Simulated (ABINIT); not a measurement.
Write the native input for ABINIT 10.8.3 (patched build) that does the following.

```
Task                : single point
Functional          : PBE
Potentials or basis : JTH PAW PBE v2.0
Cutoff              : 1116 eV
k mesh              : 7 × 7 × 7
Occupations         : fermi-dirac, width 0.05 eV
Spin                : collinear spin, ferromagnetic start
Starting moments    : [0.0, 2.5, 2.5, 2.5] μB
Fine-grid cutoff    : 1714.32 eV
```

Ni3Pt:

```xyz
4
Lattice="3.6246 0.0000 0.0000 0.0000 3.6246 0.0000 0.0000 0.0000 3.6246" Properties=species:S:1:pos:R:3 pbc="T T T"
Pt    0.0000    0.0000    0.0000
Ni    1.8123    1.8123    0.0000
Ni    0.0000    1.8123    1.8123
Ni    1.8123    0.0000    1.8123
```

The cell comes from a database or a generator and needn't be the stable form of this composition.

One way to write it, as run:

run.abi

```
pp_dirpath "./"
pseudos "Pt.GGA_PBE-JTH.xml, Ni.GGA_PBE-JTH.xml"

acell 3*1.0 Angstrom
rprim
     3.6245667900     0.0000000000     0.0000000000
     0.0000000000     3.6245667900     0.0000000000
     0.0000000000     0.0000000000     3.6245667900
ntypat 2
znucl 78 28
natom 4
typat 1 2 2 2
xred
     0.0000000000     0.0000000000     0.0000000000
     0.5000000000     0.5000000000     0.0000000000
     0.0000000000     0.5000000000     0.5000000000
     0.5000000000     0.0000000000     0.5000000000

ecut 1115.666836 eV
pawecutdg 63.0
pawxcdev 0

kptopt 1
ngkpt 7 7 7
nshiftk 1
shiftk 0.0 0.0 0.0

ixc 11

nband 40
occopt 3
tsmear 0.05 eV

nsppol 2
spinat
     0.0000000000     0.0000000000     0.0000000000
     0.0000000000     0.0000000000     2.5000000000
     0.0000000000     0.0000000000     2.5000000000
     0.0000000000     0.0000000000     2.5000000000

nstep 100
tolvrs 1.0e-9

iomode 3
prtwf 0
prteig 0
prtebands 0
prtden 1
prtvha 1
prtvclmb 1
prtpot 1
```

Potentials or basis: JTH PAW PBE v2.0.

Command:

```bash
$ abinit run.abi > log 2>&1
```

It gave:

```json
{
 "Pressure": "6.0 GPa",
 "Band gap on the k mesh": "none (metal or under the smearing width)",
 "Net moment": "2.10 μB per cell",
 "Site moments": "Pt +0.29; Ni +0.65 μB",
 "Valence electrons inside the program's atomic spheres": "Pt 8.75; Ni 15.84"
}
```

Wall time 7.8 min on 1 thread of Arm Neoverse V1 (shared host), peak memory 0.32 GiB.
